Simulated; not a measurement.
**GaAs: one crystal by all-electron and frozen-core methods**

The same cell of GaAs is computed with full-potential LAPW, frozen-core PAW and all-electron PAW on datasets made for the crystal, to set the results side by side.

Program: an electronic-structure code. Level of theory: DFT PBE, scalar-relativistic. These are calculated values, not measurements.

**The experiment to reproduce.**

From “Evidence of valence band perturbations in GaAsN/GaAs(001): A combined variable-angle spectroscopic ellipsometry and modulated photoreflectance investigation”, 2008, arxiv:0805.2212, for a bulk crystal of GaAs at 300 K: band gap 1.412 ± 0.01 eV (direct); band gap 1.418 ± 0.005 eV (direct).

The runs below are set against these values where they give the same quantity.

**1. Starting point**

The structure is cubic, space group F-43m (No. 216). Conventional cell: a = 5.654 Å, b = 5.654 Å, c = 5.654 Å, α = 90.00°, β = 90.00°, γ = 90.00°. Around Ga (site symmetry -43m) lie 4 As at 2.45 Å. As (site symmetry -43m) has 4 Ga at 2.45 Å as nearest neighbours.

Structure file:

```cif
data_structure
_symmetry_space_group_name_H-M 'F-43m'
_symmetry_Int_Tables_number 216
_cell_length_a 5.6537
_cell_length_b 5.6537
_cell_length_c 5.6537
_cell_angle_alpha 90.000
_cell_angle_beta 90.000
_cell_angle_gamma 90.000
_cell_volume 180.72
loop_
_atom_site_label
_atom_site_type_symbol
_atom_site_symmetry_multiplicity
_atom_site_Wyckoff_symbol
_atom_site_fract_x
_atom_site_fract_y
_atom_site_fract_z
_atom_site_occupancy
Ga1 Ga 4 a 0.00000 0.00000 0.00000 1
As1 As 4 c 0.25000 0.25000 0.25000 1
```

The file gives the conventional cell by its symmetry; the runs use the cell typed in the input.

Structure: COD 9008845, as refined from experiment and not relaxed.

Atoms are numbered in the order of the input: Ga1, As2.

**2. Full-potential LAPW**

input.yaml reads:

```yaml
crystal:
  lattice:
    - [0.0, 2.82685, 2.82685]
    - [2.82685, 0.0, 2.82685]
    - [2.82685, 2.82685, 0.0]
  atoms:
    - { symbol: Ga, position: [0.0, 0.0, 0.0] }
    - { symbol: As, position: [0.75, 0.75, 0.75] }
kpoints:
  mp_grid: { grid: [11, 11, 11] }
  band_path:
    path:
      - [0.0, 0.0, 0.0]
      - [-0.5, -0.5, 0.0]
      - [-0.375, -0.375, 0.25]
      - [-0.375, 0.0, 0.375]
      - [0.0, 0.0, 0.0]
      - [0.0, 0.0, 0.5]
      - [-0.5, -0.25, 0.25]
      - [-0.5, -0.5, 0.0]
    npoints: 14
scf:
  occupations: { method: fermi_dirac, width: 0.05 }
hamiltonian:
  xc: pbe
  pseudopotentials: { kind: all_electron, lapw: { basis_error: 0.0005 } }
output:
  forces: true
  stress: true
  eigenvalues: true
  fatbands: true
  populations: true
  dos: { projected: true, de: 0.2, e_range: [-14, 8] }
```

Launch:

```bash
$ dft run input.yaml --threads 1 --pin off --max-ram 3072MiB --backend cpu --events-out ev --progress --plain --runs-dir out
```

What it wrote:

```text
Ga: projections on atomic orbitals take those of the free atom 1s2 2s2 2p6 3s2 3p6 3d10 4s2 4p1, of charge +0.00 (hamiltonian.pseudopotentials.projection_atoms)
As: projections on atomic orbitals take those of the free atom 1s2 2s2 2p6 3s2 3p6 3d10 4s2 4p3, of charge +0.00 (hamiltonian.pseudopotentials.projection_atoms)
LAPW: plane waves up to 9.465 Å⁻¹, error target 5.0e-4 eV per atom; small_component_spin mean_spin; Ga in spheres of 1.233 Å, 21 of its electrons in bands, Dirac shells []; As in spheres of 1.215 Å, 23 of its electrons in bands, Dirac shells []
Engine: dft
Pseudopotentials: kind: all_electron
Pseudopotential: Ga, LAPW, valence charge 21, Koelling and Harmon's equation, gaussian nucleus
Pseudopotential: As, LAPW, valence charge 23, Koelling and Harmon's equation, gaussian nucleus
Functional definition: PBE
  parameter kappa = 0.804
  parameter beta = 0.06672455060314922
  exchange = pbe_x(kappa = kappa, mu = beta*pi^2/3)
  correlation = pbe_c(beta = beta)
Crystal: 2 atoms, lattice volume = 45.179 Å³
Basis set: ecut = 341.3300775605898 eV, 645 PW (Γ), exchange–correlation at level 2
Bands: 27, of which v1, the nominal top of the filled ones, is band 22 counted from 1 (21 counted from 0)
Symmetry: 24 space group operations
Space group: F-43m (ITA 216), of the structure as read, at distance tolerance 3.6e-5 Å
k-points: 56 of 1331 (time reversal used)
Non-local potential: Ga, projectors of the file, none
Non-local potential: As, projectors of the file, none
Initial density: superposition of atomic densities (chi_scale 0.1, normalization cell, long waves kept (reshape's long-wave potential 0.00 eV rms))
Initial wavefunctions: plane waves of lowest kinetic energy (no species holds an atomic orbital)
Functional: x = pbe(κ = 0.804, μ = 0.2195149727645171), c = pbe(β = 0.06672455060314922)
iter 1 solved again at ethr=1.30e-3 eV; its pass at ethr=1.00e-1 eV (dr2=5.74e-1 eV) is discarded
SCF iter   1: F=—  HF=-114424.612402 eV  |F-HF|=—  |Δ(HF+E_count)|=         —  Δρ=3.05e-2  dr2=5.75e-1  ethr=1.30e-3  ⟨swp⟩=2.0  Hψ=9309  notcnv=0
preconditioner: auto → none  [insulator: Δε(μ)=0.701 eV  Ē_g=15.931 eV  σ=0.050 eV  W_gap=1.00  n_scr=14 (ndim 8)  ℏωp=23.4 eV  f_vac=0.116  D(μ)=0.00/eV (n_scr^D=0)  ε∞_Penn≈3.2]
SCF iter   2: F=—  HF=-114424.472017 eV  |F-HF|=—  |Δ(HF+E_count)|=   1.40e-1  Δρ=1.21e-2  dr2=6.35e-2  ethr=1.30e-3  ⟨swp⟩=2.3  Hψ=4508  notcnv=0
SCF iter   3: F=—  HF=-114424.459097 eV  |F-HF|=—  |Δ(HF+E_count)|=   1.29e-2  Δρ=5.46e-3  dr2=1.27e-2  ethr=1.44e-4  ⟨swp⟩=2.0  Hψ=4479  notcnv=0
iter 4 solved again at ethr=1.03e-6 eV; its pass at ethr=2.88e-5 eV (dr2=4.55e-4 eV) is discarded
SCF iter   4: F=—  HF=-114424.455483 eV  |F-HF|=—  |Δ(HF+E_count)|=         —  Δρ=1.07e-3  dr2=4.53e-4  ethr=1.03e-6  ⟨swp⟩=2.0  Hψ=7357  notcnv=0
the basis was enlarged: its passes take 264.1 KiB over the memory plan, 1 of 1 planned eigensolver slots
SCF iter   5: F=—  HF=-114424.455413 eV  |F-HF|=—  |Δ(HF+E_count)|=   7.01e-5  Δρ=2.14e-4  dr2=1.22e-5  ethr=1.03e-6  ⟨swp⟩=2.8  Hψ=4256  notcnv=0
SCF iter   6: F=—  HF=-114424.455431 eV  |F-HF|=—  |Δ(HF+E_count)|=   1.78e-5  Δρ=8.24e-5  dr2=2.30e-6  ethr=2.78e-8  ⟨swp⟩=3.0  Hψ=4403  notcnv=0
SCF iter   7: F=-114424.455436 eV  HF=-114424.455436 eV  |F-HF|=1.68e-7  |Δ(HF+E_count)|=   5.21e-6  Δρ=1.36e-5  dr2=7.12e-8  ethr=5.24e-9  ⟨swp⟩=3.0  Hψ=4426  notcnv=0
SCF 1 converged in 7 iterations: F = -114424.455436 eV  dr2 = 7.12e-8
NSCF: frozen V_eff on 99 k-points
SCF converged after 7 iterations
Free energy (F): -114424.455436 eV
Harris-Foulkes:  -114424.455436 eV  (|F-HF|=1.68e-7)
Internal energy: -114424.455424 eV  (E = F + TS)
E sigma→0 (E₀):  -114424.455430 eV
Entropy (-TS):   -0.000012 eV (-0.006 meV/atom)
Fermi energy:    9.651936 eV
--- Per-component energies (eV) ---
  E_band       = -2120.960546
  E_kinetic    = 116839.790519
  E_xc         = -4342.498470
  E_electrostatic = -226921.747472  (all electrons and nuclei)
  E_smearing   = -0.000012  (= −TS)
  E_closure    = 0.000000  (closes the sum)
  E_atoms      = -114416.203472  (free atoms, spherical and without spin; not in F)
  Σ components = -114424.455436   (vs F -114424.455436, Δ=0.00e0)
  Basis errors (estimates in eV, not in F): energy 2.2e-4 per atom: plane waves 2.0e-4 (1.2e-4 summed), levels above the bands 2.0e-75, relativity 2.4e-8, radial functions 1.6e-5, core shells 3.3e-11; eigenvalues (radial functions only) 3.7e-7; not estimated: angular momenta, meshes, grids; target (lapw.basis_error) 5.0e-4; muffin-tin radii Ga 1.233 Å, As 1.215 Å
--- Forces (eV/Å), atoms counted from 1 ---
  atom   1  Ga     0.00000000    -0.00000000     0.00000000
  atom   2  As    -0.00000000     0.00000000    -0.00000000
  max |Σ_I F_I| component: 1.50e-17 eV/Å
--- Stress (GPa, compression-positive) ---
        3.292295      -0.000000      -0.000000
       -0.000000       3.292295       0.000000
       -0.000000       0.000000       3.292295
  P = ⅓ Tr σ = 3.2923 GPa (32.923 kbar)
--- Band table (eV; the first three rows and the last of 56) ---
  k-point 0: bands = ["-175.3752", "-134.2549", "-118.7472", "-118.7472", "-118.7472", "-84.9864", "-84.9864", "-84.9864", "-25.7957", "-25.7957", "-25.7957", "-25.7862", "-25.7862", "-5.4232", "-5.4232", "-5.4232", "-5.3448", "-5.3448", "-3.3747", "9.3514", "9.3514", "9.3514", "9.8727", "13.0937", "13.0937", "13.0937", "16.9502"]
  k-point 1: bands = ["-175.3752", "-134.2549", "-118.7472", "-118.7472", "-118.7472", "-84.9864", "-84.9864", "-84.9864", "-25.7957", "-25.7956", "-25.7956", "-25.7862", "-25.7862", "-5.4308", "-5.4213", "-5.4213", "-5.3449", "-5.3449", "-3.2773", "8.0056", "9.2184", "9.2184", "10.7718", "13.2888", "13.2917", "13.2917", "17.4966"]
  k-point 2: bands = ["-175.3752", "-134.2549", "-118.7472", "-118.7472", "-118.7472", "-84.9864", "-84.9864", "-84.9864", "-25.7956", "-25.7954", "-25.7954", "-25.7861", "-25.7861", "-5.4500", "-5.4163", "-5.4163", "-5.3450", "-5.3450", "-2.9953", "6.3759", "8.9171", "8.9171", "10.9744", "13.7103", "13.7103", "14.2492", "18.3715"]
  k-point 55: bands = ["-175.3752", "-134.2549", "-118.7472", "-118.7472", "-118.7472", "-84.9864", "-84.9864", "-84.9864", "-25.7955", "-25.7950", "-25.7939", "-25.7863", "-25.7856", "-5.5232", "-5.3917", "-5.3795", "-5.3553", "-5.3410", "-0.8547", "2.7544", "5.6531", "6.3122", "13.2157", "14.3758", "15.0691", "15.7406", "19.8294"]
--- Löwdin populations: 2 sites ---
  site symbol       q [e]
     0     Ga     30.9546
     1     As     33.0059
  spilling = 0.000617 (of n_electrons = 64.000000)
```

It took 40 s on 1 thread of Intel Xeon 6975P-C (Granite Rapids), shared host; peak memory 0.43 GiB.

Result: pressure 3.29 GPa; gap 0.52 eV, direct at Γ.

Levels at the path's labelled points, in eV from the valence-band top:

```csv
point,band 19,band 20,band 21,band 22,band 23,band 24,band 25
Γ,-12.73,0.00,0.00,0.00,0.52,3.74,3.74
X,-10.23,-6.81,-2.67,-2.67,1.47,1.67,10.18
U,-10.26,-6.62,-3.85,-2.25,1.97,4.64,7.96
K,-10.26,-6.62,-3.85,-2.25,1.97,4.64,7.96
Γ,-12.73,0.00,0.00,0.00,0.52,3.74,3.74
L,-10.96,-6.63,-1.14,-1.14,1.01,4.65,4.65
W,-10.17,-6.62,-3.53,-3.34,4.63,4.72,5.42
X,-10.23,-6.81,-2.67,-2.67,1.47,1.67,10.18
```

States per cell in windows of 1 eV (zero at the valence-band top; grid of 0.20 eV, so sharp peaks spill over the borders):

| from | to | total | As 4p | Ga 4p | Ga 4s | As 4s |
| --- | --- | --- | --- | --- | --- | --- |
| -10 | -9 | 0.00 | 0.00 | 0.00 | 0.00 | 0.00 |
| -9 | -8 | 0.00 | 0.00 | 0.00 | 0.00 | 0.00 |
| -8 | -7 | 0.00 | 0.00 | 0.00 | 0.00 | 0.00 |
| -7 | -6 | 1.11 | 0.50 | 0.08 | 0.48 | 0.05 |
| -6 | -5 | 0.48 | 0.21 | 0.04 | 0.16 | 0.05 |
| -5 | -4 | 0.22 | 0.10 | 0.02 | 0.06 | 0.03 |
| -4 | -3 | 1.00 | 0.58 | 0.33 | 0.05 | 0.03 |
| -3 | -2 | 1.49 | 0.92 | 0.49 | 0.05 | 0.02 |
| -2 | -1 | 1.33 | 0.90 | 0.38 | 0.02 | 0.01 |
| -1 | 0 | 0.37 | 0.28 | 0.08 | 0.00 | 0.00 |
| 0 | 1 | 0.00 | 0.00 | 0.00 | 0.00 | 0.00 |
| 1 | 2 | 0.33 | 0.07 | 0.10 | 0.09 | 0.06 |
| 2 | 3 | 1.51 | 0.41 | 0.45 | 0.36 | 0.17 |
| 3 | 4 | 0.86 | 0.22 | 0.33 | 0.13 | 0.08 |
| 4 | 5 | 1.45 | 0.34 | 0.75 | 0.09 | 0.06 |

[end of part 1 of 2]
